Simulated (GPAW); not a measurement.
Crystal: NaBi.

```
Bi Na
1.0
     3.40520    0.00000    0.00000
     0.00000    3.40520    0.00000
     0.00000    0.00000    4.86714
Bi Na
1 1
Direct
  0.00000 0.00000 0.00000
  0.50000 0.50000 0.50000
```

The cell is a database's computed one.

* Program: GPAW 26.7.0
* Task: relaxation of cell and atoms
* Functional: AM05
* Potentials or basis: PAW data sets generated in the run's folder for this functional
* Cutoff: 800 eV
* Basis: pw
* k mesh: 6 × 6 × 4
* Occupations: fermi-dirac, width 0.05 eV
* Spin: no spin polarisation

At the start: pressure -0.2 GPa; volume 28.22 Å³/atom.

Where does the relaxation end?

Over 7 steps the energy falls by 8.3 meV/atom and the volume is 28.32 Å³/atom (+0.4 %); space group P4/mmm (No. 123, to 0.05 Å).

The path:
```tsv
step	energy change (eV)	largest force (eV/Å)	pressure (GPa)	volume (Å³)
1	0.0000	0.0000	-0.20	56.44
2	-0.0012	0.0000	-0.17	56.39
3	-0.0129	0.0000	0.44	55.71
4	-0.0143	0.0000	0.55	55.63
5	-0.0149	0.0000	0.52	55.74
6	-0.0162	0.0000	0.27	56.25
7	-0.0166	0.0000	0.05	56.64
```

Final structure:
```
Bi Na
1.0
     3.32567    0.00000    0.00000
     0.00000    3.32567    0.00000
     0.00000    0.00000    5.12077
Bi Na
1 1
Direct
  0.00000 0.00000 0.00000
  0.50000 0.50000 0.50000
```

Caveat: the real-space grid changes only in steps as the cell moves.

Cost: the AM05 cell relaxation behind this (2 atoms in its input) took 3.3 min (wall time) on one thread of Intel Xeon Platinum 8259CL (Skylake/Cascade Lake). The host was shared, so the time is rough.
